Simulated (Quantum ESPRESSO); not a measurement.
# LaSb (Fm-3m) in Quantum ESPRESSO: settings compared, part 2 of 2

Quantum ESPRESSO 7.5.

**3. Single point, LDA, 32.12 Å³/atom**

pw.in

```
&CONTROL
  calculation = 'scf'
  prefix = 'pwscf'
  outdir = './tmp'
  pseudo_dir = './pseudo'
  tprnfor = .true.
  tstress = .true.
  disk_io = 'nowf'
/
&SYSTEM
  ibrav = 0
  nat = 2
  ntyp = 2
  ecutwfc = 45
  ecutrho = 360
  nbnd = 20
  occupations = 'smearing'
  smearing = 'fd'
  degauss = 0.00367493
/
&ELECTRONS
  conv_thr = 4d-10
  electron_maxstep = 120
  mixing_beta = 0.5
/
ATOMIC_SPECIES
La   138.9055 la_lda_v1.uspp.F.UPF
Sb   121.7600 sb_lda_v1.4.uspp.F.UPF
CELL_PARAMETERS angstrom
   0.0000000000    3.1787569228    3.1787569228
   3.1787569228    0.0000000000    3.1787569228
   3.1787569228    3.1787569228    0.0000000000
ATOMIC_POSITIONS crystal
La     0.0000000000    0.0000000000    0.0000000000
Sb     0.5000000000    0.5000000000    0.5000000000
K_POINTS automatic
7 7 7 0 0 0
```

Potentials or basis: GBRV 1.5 LDA.

Launch:

```bash
OMP_NUM_THREADS=1 mpirun -n 2 pw.x -nk 2 -in pw.in > pw.out
```

pw.out:

```text
This program is part of the open-source Quantum ESPRESSO suite
     for quantum simulation of materials; please cite
         "P. Giannozzi et al., J. Phys.:Condens. Matter 21 395502 (2009);
         "P. Giannozzi et al., J. Phys.:Condens. Matter 29 465901 (2017);
         "P. Giannozzi et al., J. Chem. Phys. 152 154105 (2020);
     in publications or presentations arising from this work. More details at

     Message from routine setup:
     using ibrav=0 with symmetry is DISCOURAGED, use correct ibrav instead

     K-points division:     npool     =       2
     Subspace diagonalization in iterative solution of the eigenvalue problem:
     a serial algorithm will be used

     G-vector sticks info
     --------------------
     sticks:   dense  smooth     PW     G-vecs:    dense   smooth      PW
     Sum        1789     889    265                50237    17573    2891

     Using Slab Decomposition

     bravais-lattice index     =            0
     lattice parameter (alat)  =       8.4952  a.u.
     unit-cell volume          =     433.5094 (a.u.)^3
     number of atoms/cell      =            2
     number of atomic types    =            2
     number of electrons       =        26.00
     number of Kohn-Sham states=           20
     kinetic-energy cutoff     =      45.0000  Ry
     charge density cutoff     =     360.0000  Ry
     scf convergence threshold =      4.0E-10
     mixing beta               =       0.5000
     number of iterations used =            8  plain     mixing
[... 101 lines left out ...]
     negative rho (up, down):  7.509E-02 0.000E+00
[... 85 lines left out ...]
     iteration # 11     ecut=    45.00 Ry     beta= 0.50
     Davidson diagonalization with overlap
     ethr =  1.39E-11,  avg # of iterations =  3.2

     negative rho (up, down):  6.256E-02 0.000E+00

     End of self-consistent calculation

          k = 0.0000 0.0000 0.0000 (  2229 PWs)   bands (ev):

   -22.0502 -17.2236 -17.2236 -17.1891 -17.1891 -17.1891  -5.5905  -5.5905
    -5.5905   1.1793  10.6219  10.6219  10.6219  11.6042  11.6042  11.6042
    12.4385  12.4386  12.5542  13.0245

          k = 0.1010 0.1010-0.1010 (  2181 PWs)   bands (ev):
[... 85 lines left out ...]
   -22.0227 -17.2225 -17.2125 -17.1898 -17.1853 -17.1852  -5.8900  -5.7584
    -5.7004   1.8894   8.9102   9.1810   9.7966  10.7630  12.7504  12.7773
    12.8519  12.8666  12.9853  13.0950

          k = 0.4041 0.2020 0.0000 (  2203 PWs)   bands (ev):

   -22.0291 -17.2246 -17.2214 -17.1890 -17.1869 -17.1866  -5.8702  -5.6985
    -5.6195   2.1160   7.8876   9.1255   9.3586  11.5167  12.6579  12.7102
    12.7628  12.8872  12.9551  13.0297

          k =-0.2020-0.4041 0.6061 (  2218 PWs)   bands (ev):
[... 13 lines left out ...]
   -22.0218 -17.2246 -17.2148 -17.1882 -17.1871 -17.1852  -5.8319  -5.8260
    -5.6935   2.1561   8.3214   8.9327   9.0711  11.9598  12.4341  12.7927
    12.8275  12.8901  12.9850  12.9966

     the Fermi energy is    10.2975 ev

!    total energy              =    -286.96710389 Ry
     estimated scf accuracy    <          1.5E-10 Ry
     smearing contrib. (-TS)   =      -0.00023325 Ry
     internal energy E=F+TS    =    -286.96687064 Ry

     The total energy is F=E-TS. E is the sum of the following terms:
     one-electron contribution =     -92.83823604 Ry
     hartree contribution      =      60.23720558 Ry
     xc contribution           =     -92.38976157 Ry
     ewald contribution        =    -161.97607861 Ry

     convergence has been achieved in  11 iterations

     negative rho (up, down):  6.256E-02 0.000E+00

     Forces acting on atoms (cartesian axes, Ry/au):

     atom    1 type  1   force =    -0.00000000    0.00000000    0.00000000
     atom    2 type  2   force =     0.00000000   -0.00000000   -0.00000000

     Total force =     0.000000     Total SCF correction =     0.000000

     Computing stress (Cartesian axis) and pressure

     negative rho (up, down):  6.256E-02 0.000E+00
          total   stress  (Ry/bohr**3)                   (kbar)     P=       12.60
   0.00008567   0.00000000   0.00000000           12.60        0.00        0.00
   0.00000000   0.00008567   0.00000000            0.00       12.60        0.00
   0.00000000   0.00000000   0.00008567            0.00        0.00       12.60

=------------------------------------------------------------------------------=
   JOB DONE.
=------------------------------------------------------------------------------=
```

Wall time 24 s (2 MPI ranks of Arm Neoverse V1, shared host); peak memory 0.6 GiB.

What came out:

```yaml
Free_energy: -3904.3864 eV
Pressure: 1.3 GPa
Band_gap_on_the_k_mesh: none (metal or under the smearing width)
```

**4. Single point, LDA, 32.80 Å³/atom**

Edit pw.in of step 3 so:

```diff
@@ -29,5 +29,5 @@
 CELL_PARAMETERS angstrom
-   0.0000000000    3.1787569228    3.1787569228
-   3.1787569228    0.0000000000    3.1787569228
-   3.1787569228    3.1787569228    0.0000000000
+   0.0000000000    3.2011432725    3.2011432725
+   3.2011432725    0.0000000000    3.2011432725
+   3.2011432725    3.2011432725    0.0000000000
 ATOMIC_POSITIONS crystal
```

Launch:

```bash
OMP_NUM_THREADS=1 mpirun -n 2 pw.x -nk 2 -in pw.in > pw.out
```

Run time: 23 s. Hardware: 2 MPI ranks of Arm Neoverse V1, shared host; peak memory 0.6 GiB.

Results (log left out):

```yaml
Free_energy: -3904.3923 eV
Pressure: -0.1 GPa
Band_gap_on_the_k_mesh: none (metal or under the smearing width)
```

**5. Single point, LDA, 33.49 Å³/atom**

Edit pw.in of step 4 so:

```diff
@@ -29,5 +29,5 @@
 CELL_PARAMETERS angstrom
-   0.0000000000    3.2011432725    3.2011432725
-   3.2011432725    0.0000000000    3.2011432725
-   3.2011432725    3.2011432725    0.0000000000
+   0.0000000000    3.2232208203    3.2232208203
+   3.2232208203    0.0000000000    3.2232208203
+   3.2232208203    3.2232208203    0.0000000000
 ATOMIC_POSITIONS crystal
```

Launch:

```bash
OMP_NUM_THREADS=1 mpirun -n 2 pw.x -nk 2 -in pw.in > pw.out
```

Run time: 23 s. Hardware: 2 MPI ranks of Arm Neoverse V1, shared host; peak memory 0.62 GiB.

It converged, with:

| Quantity | Value |
| --- | --- |
| Free energy | -3904.3874 eV |
| Pressure | -1.3 GPa |
| Band gap on the k mesh | none (metal or under the smearing width) |

**6. Single point, LDA, 34.17 Å³/atom**

Edit pw.in of step 5 so:

```diff
@@ -29,5 +29,5 @@
 CELL_PARAMETERS angstrom
-   0.0000000000    3.2232208203    3.2232208203
-   3.2232208203    0.0000000000    3.2232208203
-   3.2232208203    3.2232208203    0.0000000000
+   0.0000000000    3.2450000000    3.2450000000
+   3.2450000000    0.0000000000    3.2450000000
+   3.2450000000    3.2450000000    0.0000000000
 ATOMIC_POSITIONS crystal
```

Potentials or basis: GBRV 1.5 LDA.

Launch:

```bash
OMP_NUM_THREADS=1 mpirun -n 2 pw.x -nk 2 -in pw.in > pw.out
```

Run time: 23 s. Hardware: 2 MPI ranks of Arm Neoverse V1, shared host; peak memory 0.64 GiB.

Results (log left out):

```
Free energy            : -3904.3725 eV
Pressure               : -2.4 GPa
Band gap on the k mesh : none (metal or under the smearing width)
```

**7. Single point, LDA, 34.85 Å³/atom**

Edit pw.in of step 6 so:

```diff
@@ -29,5 +29,5 @@
 CELL_PARAMETERS angstrom
-   0.0000000000    3.2450000000    3.2450000000
-   3.2450000000    0.0000000000    3.2450000000
-   3.2450000000    3.2450000000    0.0000000000
+   0.0000000000    3.2664906925    3.2664906925
+   3.2664906925    0.0000000000    3.2664906925
+   3.2664906925    3.2664906925    0.0000000000
 ATOMIC_POSITIONS crystal
```

Launch:

```bash
OMP_NUM_THREADS=1 mpirun -n 2 pw.x -nk 2 -in pw.in > pw.out
```

Run time: 24 s. Hardware: 2 MPI ranks of Arm Neoverse V1, shared host; peak memory 0.64 GiB.

Results (log left out):

```yaml
Free_energy: -3904.3487 eV
Pressure: -3.4 GPa
Band_gap_on_the_k_mesh: none (metal or under the smearing width)
```

**8. Single point, LDA, 35.54 Å³/atom**

Edit pw.in of step 7 so:

```diff
@@ -29,5 +29,5 @@
 CELL_PARAMETERS angstrom
-   0.0000000000    3.2664906925    3.2664906925
-   3.2664906925    0.0000000000    3.2664906925
-   3.2664906925    3.2664906925    0.0000000000
+   0.0000000000    3.2877022654    3.2877022654
+   3.2877022654    0.0000000000    3.2877022654
+   3.2877022654    3.2877022654    0.0000000000
 ATOMIC_POSITIONS crystal
```

Launch:

```bash
OMP_NUM_THREADS=1 mpirun -n 2 pw.x -nk 2 -in pw.in > pw.out
```

Wall time 27 s (2 MPI ranks of Arm Neoverse V1, shared host); peak memory 0.66 GiB.

It converged, with:

- Free energy: -3904.3170 eV
- Pressure: -4.3 GPa
- Band gap on the k mesh: none (metal or under the smearing width)

**9. Single point, LDA, 36.22 Å³/atom**

Edit pw.in of step 8 so:

```diff
@@ -29,5 +29,5 @@
 CELL_PARAMETERS angstrom
-   0.0000000000    3.2877022654    3.2877022654
-   3.2877022654    0.0000000000    3.2877022654
-   3.2877022654    3.2877022654    0.0000000000
+   0.0000000000    3.3086436088    3.3086436088
+   3.3086436088    0.0000000000    3.3086436088
+   3.3086436088    3.3086436088    0.0000000000
 ATOMIC_POSITIONS crystal
```

Potentials or basis: GBRV 1.5 LDA.

Launch:

```bash
OMP_NUM_THREADS=1 mpirun -n 2 pw.x -nk 2 -in pw.in > pw.out
```

Run time: 26 s. Hardware: 2 MPI ranks of Arm Neoverse V1, shared host; peak memory 0.66 GiB.

The run converged. Its results:

```yaml
Free_energy: -3904.2782 eV
Pressure: -5.1 GPa
Band_gap_on_the_k_mesh: none (metal or under the smearing width)
```

**10. Equation of state, LDA**

Potentials or basis: GBRV 1.5 LDA.

No new run: the results of the series are fitted here.

Results:

| Quantity | Value |
| --- | --- |
| Equilibrium volume | 32.82 Å³/atom |
| Bulk modulus | 62 GPa |
| Pressure derivative of the bulk modulus | 4.3 |

Energy against volume, from the lowest point:
| volume (Å³/atom) | energy (meV/atom) |
| --- | --- |
| 32.120 | 3.00 |
| 32.803 | 0.00 |
| 33.487 | 2.48 |
| 34.170 | 9.94 |
| 34.853 | 21.83 |
| 35.537 | 37.66 |
| 36.220 | 57.08 |

**11. The reference run**

An earlier run on the cell as given: functional PBEsol; potentials or basis GBRV 1.5 PBEsol; cutoff 612 eV; density cutoff 4898 eV; k mesh 7 × 7 × 7; occupations fermi-dirac, width 0.05 eV; no spin polarisation.

* Pressure: -1.0 GPa
* Band gap on the k mesh: none (metal or under the smearing width)

**12. Overview**

| task | level | potentials or basis | form of the LDA correlation | gap on the mesh (eV) | pressure (GPa) |
| --- | --- | --- | --- | --- | --- |
| band structure | PBEsol | GBRV 1.5 PBEsol | - | none | -1.0 |
| equation of state | LDA | GBRV 1.5 LDA | PZ81 | - | - |
| single point | PBEsol | GBRV 1.5 PBEsol | - | none | -1.0 |

Alike in all rows: no spin polarisation; cell as given; k mesh 7 × 7 × 7; cutoff (eV) 612; smearing fermi-dirac 0.05 eV.

Caveats: some levels on the path didn't converge (some runs); spin-orbit coupling is left out, which moves the levels of the heavy elements (some runs).

Absolute energies hang on the potentials; compare differences alone.
